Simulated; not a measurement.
# Varying the input for Ba2N

All trials start from this input:

```yaml
crystal:
  lattice:
    - [1.9953990947, 1.1520442045, 7.35967]
    - [-1.9953990947, 1.1520442045, 7.35967]
    - [0.0, -2.3040884089, 7.35967]
  atoms:
    - { symbol: Ba, position: [0.2669, 0.2669, 0.2669] }
    - { symbol: Ba, position: [0.7331, 0.7331, 0.7331] }
    - { symbol: "N", position: [0.0, 0.0, 0.0] }
basis:
  ecutwfc: 420
kpoints:
  mp_grid: { grid: [6, 6, 6] }
hamiltonian:
  xc: pbe
scf:
  occupations: { method: gaussian, width: 0.1 }
output:
  forces: true
  stress: true
  eigenvalues: true
```

Command:

```bash
dft run input.yaml --threads 1 --pin off --max-ram 1331MiB --backend cpu --events-out ev --progress --plain --runs-dir out
```

The run converges in 8 SCF iterations on 32 irreducible k-points: pressure 1.30 GPa, largest force 0.183 eV/Å, no gap.

The inputs are trials, many of them unsound on purpose. Their numbers show the effect of the settings and aren't properties of the material. Each trial's input is given as a difference from the reference's; energies are extrapolated to zero smearing where there is one, and pressure is positive in compression. Charged cells sit in a uniform background, and their pressures hang on that convention.

Problem. Trial 1:

```diff
 basis:
-  ecutwfc: 420
+  ecutwfc: "17 Ha"
+  ecutrho_ratio: 10
 kpoints:
-  mp_grid: { grid: [6, 6, 6] }
+  mp_grid: { kspacing: 1.1 }
 hamiltonian:
-  xc: pbe
+  xc: rpbe
 scf:
+  n_extra_bands: 0
+  max_iter: 8
+  convergence: { dr2_threshold: "1e-18 eV" }
```

What happens?

Solution. The program refuses the input:

```text
Error: inconsistent input (scf.n_extra_bands, scf.occupations.method): n_bands = 13 leaves no empty band above the 13 bands per channel that the deck's 25 electrons occupy, and the occupations search for the Fermi level (a smearing at a finite width, or tetrahedra): a level found among occupied bands alone can fill a metal as an insulator …
```

Next try, with these keys changed back:

```diff
 scf:
-  n_extra_bands: 0
```

The run stops unconverged after 8 SCF iterations:

```text
Error: did not converge after 8 iterations: dr2 = 5.01e-10 (threshold 1.00e-18), under the density mixer `msr1`, which `scf.mixing.algorithm: auto` chose by the deck's other keys (type `scf.mixing.algorithm: msr1` to keep it); raise `scf.max_iter`, which need not help a stalled SCF …
```

Next try, with these keys changed back:

```diff
 scf:
-  max_iter: 8
-  convergence: { dr2_threshold: "1e-18 eV" }
+  max_iter: 98
```

The run converges in 7 SCF iterations on 4 irreducible k-points: pressure -0.53 GPa, largest force 0.212 eV/Å, no gap. Forces of RPBE on these PAW sets can be off by 10 %.

Problem. Trial 2 (volume scaled):

```diff
 crystal:
   lattice:
-    - [1.9953990947, 1.1520442045, 7.35967]
-    - [-1.9953990947, 1.1520442045, 7.35967]
-    - [0.0, -2.3040884089, 7.35967]
+    - [2.149478515, 1.2410019993, 7.9279641776]
+    - [-2.149478515, 1.2410019993, 7.9279641776]
+    - [0.0, -2.4820039985, 7.9279641776]
+total_charge: 0.1
 scf:
+  convergence: { dr2_threshold: "1e-4 eV" }
```

How does this run end?

Solution. The run converges in 6 SCF iterations on 32 irreducible k-points: pressure -3.70 GPa (with the neutralising background of the charged cell), largest force 0.882 eV/Å, no gap. It warns that the SCF threshold is loose for the forces; that the SCF threshold is loose for the stress.

Problem. Trial 3:

```diff
 basis:
-  ecutwfc: 420
+  ecutwfc: 280
```

What does the program give?

Solution. The run converges in 8 SCF iterations on 32 irreducible k-points: energy 163 meV per atom above the reference, pressure 1.41 GPa, largest force 0.202 eV/Å, no gap. It warns that the cutoff lies under the recommended one, 420 eV for these potentials.

Problem. Trial 4 (strained):

```diff
 crystal:
   lattice:
-    - [1.9953990947, 1.1520442045, 7.35967]
-    - [-1.9953990947, 1.1520442045, 7.35967]
-    - [0.0, -2.3040884089, 7.35967]
+    - [2.0373003327, 0.9261835636, 7.4066421497]
+    - [-1.9706374321, 0.8982449186, 7.3929414624]
+    - [0.009135874, -2.5002173282, 7.5055762534]
 kpoints:
-  mp_grid: { grid: [6, 6, 6] }
+  mp_grid: { kspacing: 1.2 }
 output:
-  stress: true
+  stress: false
```

What happens?

Solution. The run converges in 7 SCF iterations on 8 irreducible k-points: energy 137 meV per atom below the reference, largest force 0.264 eV/Å, no gap.

Problem. Trial 5:

```diff
 kpoints:
-  mp_grid: { grid: [6, 6, 6] }
+  mp_grid: { kspacing: 0.6 }
```

What happens?

Solution. The run converges in 6 SCF iterations on 13 irreducible k-points: energy 9.78 meV per atom below the reference, pressure 1.20 GPa, largest force 0.155 eV/Å, no gap.

Problem. Trial 6:

```diff
 basis:
-  ecutwfc: 420
+  ecutwfc: "21 Ry"
 kpoints:
-  mp_grid: { grid: [6, 6, 6] }
+  mp_grid: { grid: [3, 3, 3] }
 scf:
+  convergence: { dr2_threshold: "1e-6 eV" }
```

What happens?

Solution. The run converges in 7 SCF iterations on 6 irreducible k-points: energy 159 meV per atom above the reference, pressure 1.45 GPa, largest force 0.327 eV/Å, no gap. It warns that the cutoff lies under the recommended one, 420 eV for these potentials; that the SCF threshold is loose for the forces; that the SCF threshold is loose for the stress.

Problem. Trial 7:

```diff
 hamiltonian:
-  xc: pbe
+  xc: pbesol
```

What does the program give?

Solution. The run converges in 8 SCF iterations on 32 irreducible k-points: pressure -0.56 GPa, largest force 0.054 eV/Å, no gap.

Problem. Trial 8:

```diff
 hamiltonian:
+  hubbard: { sites: [{ species: "N", l: p, u_eff: 2.8 }] }
```

What does the program give?

Solution. The run converges in 10 SCF iterations on 32 irreducible k-points: pressure 0.88 GPa, largest force 0.018 eV/Å, no gap. It warns that the count of filled bands differs between k-points. Under a U the state reached may not be the lowest.

Problem. Trial 9:

```diff
 basis:
-  ecutwfc: 420
+  ecutwfc: "15 Ry"
 hamiltonian:
-  xc: pbe
+  xc: rpbe
+  hubbard: { sites: [{ species: "N", l: p, u_eff: 7.4 }] }
```

What does the program give?

Solution. The run converges in 10 SCF iterations on 32 irreducible k-points: pressure 2.28 GPa (unreliable at so low a cutoff), largest force 0.072 eV/Å (unreliable too), no gap. It warns that the cutoff lies under the recommended one, 420 eV for these potentials; that the count of filled bands differs between k-points.

Problem. Trial 10:

```diff
 basis:
-  ecutwfc: 420
+  ecutwfc: 300
 scf:
-  occupations: { method: gaussian, width: 0.1 }
+  occupations: { method: tetrahedron }
```

What happens?

Solution. The run converges in 8 SCF iterations on 32 irreducible k-points: energy 90.9 meV per atom above the reference, pressure 1.22 GPa, largest force 0.169 eV/Å, no gap. It warns that the printed bands weren't solved further after the SCF; that the cutoff lies under the recommended one, 420 eV for these potentials; that forces and stress under tetrahedra may miss the energy's slope.

Cost: 12 of the runs behind this (inputs of 3 atoms; 1 unconverged or failed) lasted 1.6 to 11 s of wall time each (median 4.4 s), on one thread (processor not recorded). Of these: PBE single point (7 runs), 1.6 to 8 s each; RPBE single point, 4.4 s; RPBE+U single point, 5.2 s; PBEsol single point, 6.6 s; PBE+U single point, 11 s. Each time covers all that its run computed. The program was a development build.
